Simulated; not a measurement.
CrWN₂ (R3m): majority and minority states

Geometry: a structure from the Materials Project; nothing is relaxed.

Settings: LDA, 12×12×12 k mesh, Fermi–Dirac smearing of 0.03 eV. LAPW is all-electron LAPW. Site moments are integrated in spheres about the atoms.

The input and its command:

```yaml
crystal:
  lattice:
    - [1.4284568561, 0.8247199504, 5.3295469576]
    - [-1.4284568561, 0.8247199504, 5.3295469576]
    - [0.0, -1.6494399008, 5.3295469576]
  atoms:
    - { symbol: Cr, position: [0.167906, 0.167906, 0.167906], spin: 0.2 }
    - { symbol: W, position: [0.001612, 0.001612, 0.001612] }
    - { symbol: "N", position: [0.583049, 0.583049, 0.583049] }
    - { symbol: "N", position: [0.752632, 0.752632, 0.752632] }
magnetization:
  spin_polarized: true
kpoints:
  mp_grid: { grid: [12, 12, 12] }
scf:
  occupations: { method: fermi_dirac, width: 0.03 }
  lower_state_search: "off"
hamiltonian:
  xc: lda
  pseudopotentials: { kind: all_electron, lapw: { basis_error: 0.001 } }
output:
  forces: true
  stress: true
  eigenvalues: false
  populations: true
  dos: { projected: true, de: 0.1, e_range: [-8, 5] }
```

Command: `dft run input.yaml --threads 2 --pin off --max-ram 6144MiB --backend cpu --events-out ev --progress --plain --runs-dir out`

Density of states, smoothed by a Gaussian of 0.15 eV:

| E − E_F (eV) | majority (states/eV/cell) | minority (states/eV/cell) |
| --- | --- | --- |
| -7.00 | 0.83 | 0.88 |
| -6.60 | 1.10 | 1.04 |
| -6.20 | 1.38 | 1.40 |
| -5.80 | 1.30 | 1.24 |
| -5.40 | 1.99 | 1.98 |
| -5.00 | 1.54 | 1.60 |
| -4.60 | 0.87 | 0.94 |
| -4.20 | 0.21 | 0.23 |
| -3.80 | 0.33 | 0.26 |
| -3.40 | 1.03 | 1.05 |
| -3.00 | 0.62 | 0.65 |
| -2.60 | 0.36 | 0.38 |
| -2.20 | 0.20 | 0.18 |
| -1.80 | 0.53 | 0.31 |
| -1.40 | 1.13 | 0.88 |
| -1.00 | 1.23 | 1.33 |
| -0.60 | 1.05 | 0.91 |
| -0.20 | 1.34 | 1.27 |
| 0.20 | 1.91 | 1.51 |
| 0.60 | 2.09 | 2.33 |
| 1.00 | 1.10 | 1.55 |
| 1.40 | 1.42 | 1.37 |
| 1.80 | 1.49 | 1.48 |
| 2.20 | 1.53 | 1.71 |
| 2.60 | 1.22 | 1.26 |
| 3.00 | 1.42 | 1.43 |
| 3.40 | 1.54 | 1.54 |
| 3.80 | 1.33 | 1.36 |

Task: What spin moment does the cell carry?

Result: 0.26 μB. Site moments (μB): Cr1 0.24, W2 0.01, N3 0.00, N4 0.00.

Löwdin populations of d and f shells (filled inner shells left out):

```
 shell    up  down
Cr1 3d  2.63  2.38
 W2 5d  2.33  2.32
```

Further occupied bands lie below the window, the nearest with its top at -7.7 eV.

The runs typed with the search for lower states off end where their start leads. Spin–orbit coupling is left out although heavy atoms are present. These are results for the start and cell typed. The real compound can order otherwise, in a larger cell, or not at all, since semilocal functionals without spin fluctuations often overstate magnetism; near a collapse of the moment, mesh and smearing move it by tens of per cent.

The run behind this (4 atoms in its input) needed 5.3 min of wall time on 2 threads of Intel Xeon 6975P-C (Granite Rapids), with a peak memory of 1.9 GiB. The host was shared with other jobs. The program was a development build.
